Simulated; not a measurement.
## Quadrupolar parameters in LiBeH3

The cell is a Materials Project structure (computed, not necessarily an observed phase) whose atoms were relaxed with PBE, the cell held.

```cif
data_LiBeH3
_symmetry_space_group_name_H-M 'P-1'
_symmetry_Int_Tables_number 2
_cell_length_a 4.6995
_cell_length_b 6.1779
_cell_length_c 6.5120
_cell_angle_alpha 96.636
_cell_angle_beta 100.226
_cell_angle_gamma 106.854
loop_
_atom_site_label
_atom_site_type_symbol
_atom_site_symmetry_multiplicity
_atom_site_Wyckoff_symbol
_atom_site_fract_x
_atom_site_fract_y
_atom_site_fract_z
Li1 Li 2 i 0.7707 0.3346 0.1855
Li2 Li 2 i 0.5780 0.3175 0.6633
Be5 Be 2 i 0.0854 0.2079 0.8709
Be6 Be 2 i 0.2374 0.1932 0.2587
H9 H 2 i 0.8368 0.6102 0.6650
H10 H 2 i 0.7374 0.6280 0.2301
H11 H 2 i 0.1783 0.7400 0.0946
H12 H 2 i 0.4795 0.8081 0.6217
H13 H 2 i 0.6931 0.8036 0.9478
H16 H 2 i 0.0261 0.9924 0.7297
```

One atom of each set is listed.

All values are calculated (DFT, PBE, plane waves and PAW, scalar-relativistic, 420 eV cutoff, Γ-centred 6×5×5 k-points, Fermi–Dirac smearing 0.02 eV), not measured.

C_Q = eQV_zz/h, which is 24.18 MHz for Q = 1 b and V_zz = 10²¹ V/m²; η = (V_xx − V_yy)/V_zz.

⁷Li: I = 3/2, Q = -40.10 mb; 9Be: I = 3/2, Q = 52.88 mb; 2H: I = 1, Q = 2.858 mb. Nuclear quadrupole moments: year-2017 set (Pyykkö).

(1) Which values are expected at the nuclei?

Results:

(1) 

```
site  atoms                                                                    first shell  V_zz (10²¹ V/m²)     η  C_Q (MHz)
 Li1      2                                                             5 H at 1.84–2.08 Å            -0.052  0.87      0.051
 Li2      2                                    4 H at 1.84–1.91 Å; also 5 H at 2.80–3.10 Å            -0.074  0.72      0.071
 Be5      2                                                             4 H at 1.42–1.45 Å             -0.31  1.00     -0.402
 Be6      2                                                             4 H at 1.42–1.44 Å             -0.31  0.86     -0.394
  H9      2  1 Be at 1.42 Å, 2 Li at 1.84–1.86 Å; also 3 Li at 2.80–3.30 Å, 1 Be at 3.02 Å              0.84  0.43      0.058
 H10      2       1 Be at 1.42 Å, 2 Li at 1.84–1.86 Å; also 1 Be at 3.06 Å, 1 Li at 3.08 Å              0.89  0.56      0.061
 H11      2                                       1 Be at 1.42 Å; also 2 Li at 1.90–1.91 Å              0.90  0.50      0.062
 H12      2                                       1 Be at 1.42 Å; also 2 Li at 1.87–1.98 Å              0.80  0.41      0.055
 H13      2                           2 Be at 1.44–1.45 Å, angle 121°; also 1 Li at 2.08 Å              1.15  0.56      0.079
 H16      2      2 Be at 1.44–1.45 Å, angle 116°; also 2 Li at 2.55–2.92 Å, 1 Be at 3.07 Å              1.09  0.53      0.076
```

At H9 and H10 V_zz points along its shortest bond, to Be (within 6°) in each case. At H11 and H12 V_zz points along its bond to Be (within 7°) in each case. At H13 and H16 V_zz runs parallel to the line that joins its two neighbours (within 2°) in each case.

With these PAW files V_zz is typically within 2 to 3 % of all-electron values, but misses above 10 % occur on Li. Where η is near 1 the sign of V_zz means little.

The run behind this (20 atoms in its input) took 67 s (wall time) on one thread of Arm Neoverse V1. Command: `dft run input.yaml --threads 1 --pin off --max-ram 2560MiB --backend cpu --events-out ev --progress --plain --runs-dir out`. The host was shared, so the time is rough. The program was a development build.
